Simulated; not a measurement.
# AlP with one Al vacancy: a line through a two-coordinate scan, part 2 of 2

Aim: follow the energy of AlP with one Al vacancy (15 atoms in the cell, cell charge −3) along one coordinate, shift of Al1 across the path, along [1 0 -1], with the other held at path of Al1 from its site (0) to the vacancy (1), 3.842 Å = 0.375.

DFT LDA, scalar-relativistic, plane waves, PAW.

## (6) The run at (0.375, −0.125 Å)

The COD entry's cell or inner coordinates are ideal or old and differ from later refinements, so a difference from it is no clean test against experiment.

Input file input.yaml:

```yaml
crystal:
  lattice:
    - [0.0, -5.4338979818, -5.4338979818]
    - [-5.4338979818, -5.4338979818, 0.0]
    - [-5.4338979818, 0.0, -5.4338979818]
  atoms:
    - { symbol: Al, position: [0.4837338964, 0.3125, 0.0162661036] }
    - { symbol: Al, position: [0.5, 0.0, 0.5] }
    - { symbol: Al, position: [0.5, 0.5, 0.5] }
    - { symbol: Al, position: [1.0, 0.0, 0.0] }
    - { symbol: Al, position: [1.0, 0.5, 0.0] }
    - { symbol: Al, position: [1.0, 0.0, 0.5] }
    - { symbol: Al, position: [1.0, 0.5, 0.5] }
    - { symbol: P, position: [0.125, 0.125, 0.125] }
    - { symbol: P, position: [0.125, 0.625, 0.125] }
    - { symbol: P, position: [0.125, 0.125, 0.625] }
    - { symbol: P, position: [0.125, 0.625, 0.625] }
    - { symbol: P, position: [0.625, 0.125, 0.125] }
    - { symbol: P, position: [0.625, 0.625, 0.125] }
    - { symbol: P, position: [0.625, 0.125, 0.625] }
    - { symbol: P, position: [0.625, 0.625, 0.625] }
total_charge: -3
basis:
  ecutwfc: 420
kpoints:
  mp_grid: { grid: [4, 4, 4] }
hamiltonian:
  xc: lda
  pseudopotentials: { kind: paw, paw: { folder: soft_1 } }
scf:
  occupations: { method: gaussian, width: 0.05 }
output:
  forces: true
  stress: true
  eigenvalues: true
  write_density: true
  write_potential: true
  elf: true
  volumetric_format: npy
```

Run with:

```console
> dft run input.yaml --threads 4 --pin off --max-ram 8192MiB --backend cpu --events-out ev --progress --plain --runs-dir out
```

Log (excerpt; [...] marks lines left out):

```text
Warning: <dir> the record states the generating functional pbe (its physics header spells it `PBE`), which answers neither for hamiltonian.xc's functional nor for the lda family's — results may be inconsistent (PPs are generated against a specific XC)
[...]
Warning: RAYON_NUM_THREADS=4 ignored (pool sized by the plan → 4); use --threads N
[...]
Pseudopotentials: kind: paw
Pseudopotential: Al, paw, valence charge 3, recommended cutoff 420 eV (normal), <dir>
Pseudopotential: P, paw, valence charge 5, recommended cutoff 420 eV (normal), <dir>
Functional definition: SPW92
[...]
Crystal: 15 atoms, lattice volume = 320.896 Å³
Basis set: ecut = 420 eV, 6231 PW (Γ)
Bands: 47, of which v1, the nominal top of the filled ones, is band 32 counted from 1 (31 counted from 0)
Symmetry: 1 space group operations
Space group: P1 (ITA 1), of the structure as read, at distance tolerance 6.8e-5 Å
k-points: 36 of 64 (time reversal used)
[...]
SCF iter   1: F=—  HF=-9376.841406 eV  |F-HF|=—  |Δ(HF+E_count)|=         —  Δρ=4.68e-2  dr2=1.03e1  ethr=3.10e-3  ⟨swp⟩=11.0  Hψ=12044  notcnv=0  defer=34
[...]
SCF iter  10: F=-9373.145846 eV  HF=-9373.145846 eV  |F-HF|=7.67e-9  |Δ(HF+E_count)|=   4.73e-8  Δρ=1.43e-6  dr2=1.58e-8  ethr=1.56e-10  ⟨swp⟩=27.2  Hψ=19140  notcnv=0
[...]
SCF converged after 10 iterations
Free energy (F): -9373.145846 eV
[...]
E sigma→0 (E₀):  -9373.143548 eV
Entropy (-TS):   -0.004596 eV (-0.306 meV/atom)
Fermi energy:    5.782577 eV
[...]
--- Forces (eV/Å), atoms counted from 1 ---
  atom   1  Al   -14.88367953    -9.15609143    45.97496785
  atom   2  Al    -0.15159381    -0.36593675    -1.02418630
  atom   3  Al     1.31749634    -1.03037889     0.26389298
  atom   4  Al    -0.38975135    -0.21718327    -0.94797415
  atom   5  Al    -0.99960675     1.38994511     0.39193945
  atom   6  Al     0.14891225     0.21698387     1.22034377
  atom   7  Al    -0.21684830    -0.07588134     0.72829108
  atom   8  P      0.31375942    -0.39362833    -0.29906010
[...]
--- Stress (GPa, compression-positive) ---
       -3.349320       1.250191      -9.229423
        1.250191      -5.465227      -5.409351
       -9.229423      -5.409351      25.652354
  P = ⅓ Tr σ = 5.6126 GPa (56.126 kbar)
--- Band table (eV; the first three rows and the last of 36) ---
[...]
```

Wall time 11 s (4 threads of Intel Xeon Platinum 8488C (Sapphire Rapids), shared host); peak memory 0.95 GiB.

## (7) Point (0.375, 0.000 Å)

input.yaml, as its differences from that of step 6:

```diff
@@ -6,3 +6,3 @@
   atoms:
-    - { symbol: Al, position: [0.4837338964, 0.3125, 0.0162661036] }
+    - { symbol: Al, position: [0.5, 0.3125, 0.0] }
     - { symbol: Al, position: [0.5, 0.0, 0.5] }
```

Run with:

```console
> dft run input.yaml --threads 4 --pin off --max-ram 8192MiB --backend cpu --events-out ev --progress --plain --runs-dir out
```

Log (excerpt; [...] marks lines left out):

```text
Warning: <dir> the record states the generating functional pbe (its physics header spells it `PBE`), which answers neither for hamiltonian.xc's functional nor for the lda family's — results may be inconsistent (PPs are generated against a specific XC)
[...]
Warning: RAYON_NUM_THREADS=4 ignored (pool sized by the plan → 4); use --threads N
[...]
Pseudopotentials: kind: paw
Pseudopotential: Al, paw, valence charge 3, recommended cutoff 420 eV (normal), <dir>
Pseudopotential: P, paw, valence charge 5, recommended cutoff 420 eV (normal), <dir>
Functional definition: SPW92
[...]
Crystal: 15 atoms, lattice volume = 320.896 Å³
Basis set: ecut = 420 eV, 6231 PW (Γ)
Bands: 47, of which v1, the nominal top of the filled ones, is band 32 counted from 1 (31 counted from 0)
Symmetry: 2 space group operations
Space group: Cm (ITA 8), of the structure as read, at distance tolerance 6.8e-5 Å
k-points: 24 of 64 (time reversal used)
[...]
SCF iter   1: F=—  HF=-9376.595637 eV  |F-HF|=—  |Δ(HF+E_count)|=         —  Δρ=4.69e-2  dr2=1.03e1  ethr=3.10e-3  ⟨swp⟩=10.8  Hψ=7928  notcnv=0  defer=25
[...]
SCF iter  10: F=-9372.889642 eV  HF=-9372.889642 eV  |F-HF|=7.64e-9  |Δ(HF+E_count)|=   5.62e-8  Δρ=1.49e-6  dr2=1.67e-8  ethr=1.56e-10  ⟨swp⟩=27.0  Hψ=12572  notcnv=0
[...]
SCF converged after 10 iterations
Free energy (F): -9372.889642 eV
[...]
E sigma→0 (E₀):  -9372.887261 eV
Entropy (-TS):   -0.004762 eV (-0.317 meV/atom)
Fermi energy:    5.778237 eV
[...]
--- Forces (eV/Å), atoms counted from 1 ---
  atom   1  Al   -12.29226638   -12.29226638    47.01086156
  atom   2  Al    -0.18597163    -0.37253963    -0.99526953
  atom   3  Al     1.35018797    -1.01405362     0.32280476
  atom   4  Al    -0.37253963    -0.18597163    -0.99526953
  atom   5  Al    -1.01405362     1.35018797     0.32280476
  atom   6  Al     0.18222841     0.18222841     1.21918671
  atom   7  Al    -0.14467945    -0.14467945     0.72644788
  atom   8  P      0.34113420    -0.33941916    -0.25934113
[...]
--- Stress (GPa, compression-positive) ---
       -4.518337       1.438324      -7.484699
        1.438324      -4.518337      -7.484699
       -7.484699      -7.484699      26.340263
  P = ⅓ Tr σ = 5.7679 GPa (57.679 kbar)
--- Band table (eV; the first three rows and the last of 24) ---
[...]
```

Run time: 9.1 s. Hardware: 4 threads of Intel Xeon Platinum 8488C (Sapphire Rapids), shared host; peak memory 0.83 GiB.

## (8) The line in numbers

This closing draws on all 2 parts.

| shift of Al1 across the path, along [1 0 -1] (Å) | step | energy (eV) | slope (eV per Å) | largest force on an atom (eV/Å) |
| --- | --- | --- | --- | --- |
| −0.500 | 3 | 0.0 | 11.3 | 36.7 |
| −0.375 | 4 | 1.4 | 10.1 | 42.2 |
| −0.250 | 5 | 2.5 | 7.5 | 46.4 |
| −0.125 | 6 | 3.2 | 4.1 | 49.2 |
| 0.000 | 7 | 3.5 | 0.0 | 50.1 |
| 0.125 | – | 3.2 | −4.1 | 49.2 |
| 0.250 | – | 2.5 | −7.5 | 46.4 |
| 0.375 | – | 1.4 | −10.1 | 42.2 |
| 0.500 | – | 0.0 | −11.3 | 36.7 |

Energies count from the lowest point of the line. Rows without a step come from runs not printed here or follow by symmetry. Slopes come from the forces (and the stress, where the cell changes), not from differences of energies.

**Reading.** The energy is lowest at the end of the line, −0.500 Å, so the minimum along this coordinate may lie outside the range. The highest point computed, at 0.000 Å, lies 3.5 eV above the lowest. This is one cut through a surface in two coordinates; the map's lowest point lies off it. The cell is charged and small, and no correction for images or background is made. The gap on the mesh closes on part of the grid. Where forces pass 15 eV/Å atoms stand far too close, the PAW spheres overlap strongly and those numbers are rough.

The gaps are Kohn-Sham values of a semilocal functional, not quasiparticle or optical gaps. Such gaps usually fall short of the measured ones.
